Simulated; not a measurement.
Input and command of a calculation (plane waves; scalar-relativistic PAW potentials unless the input names others):

```yaml
crystal:
  lattice:
    - [0.0, 5.35370893, 5.35370893]
    - [5.35370893, 0.0, 5.35370893]
    - [5.35370893, 5.35370893, 0.0]
  atoms:
    - { symbol: Ga, position: [0.0, 0.0, 0.0] }
    - { symbol: As, position: [0.75, 0.75, 0.75] }
basis:
  ecutwfc: 500
kpoints:
  mp_grid: { grid: [8, 8, 8] }
hamiltonian:
  xc: r2scan
scf:
  occupations: { method: gaussian, width: 0.02 }
  max_iter: 80
output:
  forces: true
  eigenvalues: true
  stress: true
```

```bash
dft run input.yaml --threads 8 --pin off --max-ram 20480MiB --backend cpu --events-out ev --progress --plain --runs-dir out
```

Abridged log:
```
Basis set: ecut = 500 eV, 7799 PW (Γ), exchange–correlation on 240×240×240 points (64 copies of the dense FFT grid, shifted against one another)
Bands: 18, of which v1, the nominal top of the filled ones, is band 14 counted from 1 (13 counted from 0)
Symmetry: 24 space group operations
k-points: 29 of 512 (time reversal used)
SCF iter   1: F=—  HF=-8648.842637 eV  |F-HF|=—  |Δ(HF+E_count)|=         —  Δρ=7.60e-3  dr2=1.01e0  dr2_τ=3.41e-3  ethr=1.77e-3  ⟨swp⟩=7.1  Hψ=2601  notcnv=0
SCF iter   2: F=—  HF=-8648.499388 eV  |F-HF|=—  |Δ(HF+E_count)|=   3.43e-1  Δρ=4.05e-3  dr2=2.32e-1  dr2_τ=1.03e-3  ethr=1.77e-3  ⟨swp⟩=3.0  Hψ=1044  notcnv=0
SCF iter   3: F=—  HF=-8648.600720 eV  |F-HF|=—  |Δ(HF+E_count)|=   1.01e-1  Δρ=2.24e-3  dr2=4.48e-2  dr2_τ=7.87e-5  ethr=8.28e-4  ⟨swp⟩=3.8  Hψ=1105  notcnv=0
SCF iter   4: F=—  HF=-8648.598418 eV  |F-HF|=—  |Δ(HF+E_count)|=   2.30e-3  Δρ=1.37e-3  dr2=6.13e-3  dr2_τ=3.70e-5  ethr=1.60e-4  ⟨swp⟩=3.0  Hψ=1316  notcnv=0
SCF iter   5: F=—  HF=-8648.605009 eV  |F-HF|=—  |Δ(HF+E_count)|=   6.59e-3  Δρ=5.43e-4  dr2=2.65e-3  dr2_τ=1.03e-5  ethr=2.19e-5  ⟨swp⟩=3.0  Hψ=1002  notcnv=0
SCF iter   6: F=—  HF=-8648.605063 eV  |F-HF|=—  |Δ(HF+E_count)|=   5.39e-5  Δρ=3.07e-4  dr2=1.14e-3  dr2_τ=3.84e-6  ethr=9.48e-6  ⟨swp⟩=2.0  Hψ=912  notcnv=0
SCF iter   7: F=—  HF=-8648.605292 eV  |F-HF|=—  |Δ(HF+E_count)|=   2.29e-4  Δρ=1.50e-4  dr2=4.26e-4  dr2_τ=1.85e-6  ethr=4.07e-6  ⟨swp⟩=2.9  Hψ=795  notcnv=0
SCF iter   8: F=—  HF=-8648.605389 eV  |F-HF|=—  |Δ(HF+E_count)|=   9.72e-5  Δρ=6.26e-5  dr2=4.45e-5  dr2_τ=5.06e-7  ethr=1.52e-6  ⟨swp⟩=2.0  Hψ=725  notcnv=0
SCF iter   9: F=—  HF=-8648.605418 eV  |F-HF|=—  |Δ(HF+E_count)|=   2.91e-5  Δρ=3.06e-5  dr2=1.14e-5  dr2_τ=1.64e-8  ethr=1.59e-7  ⟨swp⟩=1.1  Hψ=526  notcnv=0
SCF iter  10: F=—  HF=-8648.605420 eV  |F-HF|=—  |Δ(HF+E_count)|=   1.88e-6  Δρ=7.61e-6  dr2=7.08e-7  dr2_τ=1.07e-9  ethr=4.07e-8  ⟨swp⟩=1.9  Hψ=579  notcnv=0
SCF iter  11: F=-8648.605420 eV  HF=-8648.605420 eV  |F-HF|=4.43e-9  |Δ(HF+E_count)|=   8.76e-8  Δρ=6.24e-7  dr2=2.54e-9  dr2_τ=4.54e-11  ethr=3.57e-10  ⟨swp⟩=3.0  Hψ=1756  notcnv=0
SCF 1 converged in 11 iterations: F = -8648.605420 eV  dr2 = 2.54e-9
SCF converged after 11 iterations
Free energy (F): -8648.605420 eV
Harris-Foulkes:  -8648.605420 eV  (|F-HF|=4.43e-9)
Internal energy: -8648.602480 eV  (E = F + TS)
E sigma→0 (E₀):  -8648.603950 eV
Entropy (-TS):   -0.002941 eV (-1.470 meV/atom)
Fermi energy:    -2.518454 eV
--- Forces (eV/Å), atoms counted from 1 ---
  atom   1  Ga     0.00000000     0.00000000     0.00000000
  atom   2  As     0.00000000     0.00000000     0.00000000
--- Stress (GPa, compression-positive) ---
       -1.120086       0.000000       0.000000
        0.000000      -1.120086       0.000000
        0.000000       0.000000      -1.120086
  P = ⅓ Tr σ = -1.1201 GPa (-11.201 kbar)
```

The run was meant for a cell not far from equilibrium. What is wrong with this input?

The fault is a lattice typed in bohr (lattice vectors times 1.890). Setting it back cures it. The run converged all the same, with an energy at zero smearing 3.6 eV/atom above the reference's, pressure -1.12 GPa, largest force 0.000 eV/Å, no gap on the mesh, so convergence alone doesn't show that an input is right. A reference run of the cell with lattice vectors 0.0000 2.8331 2.8331; 2.8331 0.0000 2.8331; 2.8331 2.8331 0.0000 Å and the atoms in their places converged, and the end of its own relaxation has pressure 0.01 GPa, largest force 0.000 eV/Å, gap on the mesh 0.96 eV.

Time: 3.5 s on 8 threads of Intel(R) Xeon(R) Platinum 8488C (Sapphire Rapids) (shared host), peak memory 1.5 GiB.